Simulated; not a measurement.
Wanted: the native input for a run.

```yaml
Task: single point
Functional: RPBE
Potentials_or_basis: all-electron LAPW, scalar-relativistic
Cutoff: 152 eV (chosen from the basis error)
Basis_error_allowed: 0.001 eV/atom
k_mesh: 7 × 7 × 7
Occupations: gaussian, width 0.1 eV
Spin: no spin polarisation
```

Crystal: LaSe.

```
La Se
1.0
     3.71358    0.00000    0.00000
     0.00000    3.71358    0.00000
     0.00000    0.00000    3.71358
La Se
1 1
Direct
  0.00000 0.00000 0.00000
  0.50000 0.50000 0.50000
```

The cell comes from a database or a generator and needn't be the stable form of this composition.

The input as run:

input.yaml

```yaml
crystal:
  lattice:
    - [3.713578, 0.0, 0.0]
    - [0.0, 3.713578, 0.0]
    - [0.0, 0.0, 3.713578]
  atoms:
    - { symbol: La, position: [0.0, 0.0, 0.0] }
    - { symbol: Se, position: [0.5, 0.5, 0.5] }
kpoints:
  mp_grid: { grid: [7, 7, 7] }
scf:
  occupations: { method: gaussian, width: 0.1 }
hamiltonian:
  xc: rpbe
  pseudopotentials: { kind: all_electron, lapw: { basis_error: 0.001 } }
output:
  forces: true
  stress: true
  eigenvalues: true
```

Potentials or basis: all-electron LAPW, scalar-relativistic.

Launch:

```sh
$ dft run input.yaml --threads 2 --pin off --max-ram 6144MiB --backend cpu --events-out ev --progress --plain --runs-dir out
```

Results of the run:

```
Pressure               : 1.9 GPa
Band gap on the k mesh : none (metal or under the smearing width)
```

It took 5.3 s on 2 threads of Arm Neoverse N1 (shared host), peak memory 0.27 GiB.
